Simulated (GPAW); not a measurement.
The system is TiS2.

```
CELL_PARAMETERS angstrom
3.41200 0.00000 0.00000
-1.70600 2.95488 0.00000
0.00000 0.00000 5.69500
ATOMIC_POSITIONS crystal
Ti 0.00000 0.00000 0.00000
S 0.66667 0.33333 0.75000
S 0.33333 0.66667 0.25000
```

Base run:

- Program: GPAW 26.7.0
- Functional: SCAN
- Potentials or basis: GPAW PAW data sets (gpaw-data 1.2.1)
- Cutoff: 600 eV
- Basis: pw
- k mesh: 6 × 6 × 4
- Occupations: fermi-dirac, width 0.05 eV
- Spin: no spin polarisation

Its results: band gap on the k mesh 0.11 eV, indirect (least direct gap 0.62 eV); pressure -0.5 GPa; largest force 0.322 eV/Å.

Question: The run is repeated on the same cell with these changes: functional from SCAN to PBE; cutoff from 600 eV to 500 eV; k mesh from 6 × 6 × 4 to 7 × 7 × 4. What comes out?

Answer: Band gap on the k mesh none (metal or under the smearing width); pressure 0.6 GPa; largest force 0.092 eV/Å.

Several settings changed at once, so the effect can't be laid on one alone.

Caveats: the PAW data sets were made with another functional, which shifts forces and pressure a little (some runs); the cutoff is short for stress and forces, so pressures can be off by a GPa or more (some runs).

Wall-clock times with 3 atoms in the input: PBE single point, 20 s on one thread of Arm Neoverse V1; SCAN band structure, 2.6 min on one thread of Intel Xeon at 2.6 GHz (Ice Lake). This isn't a like-for-like benchmark. The hosts were shared with other jobs.
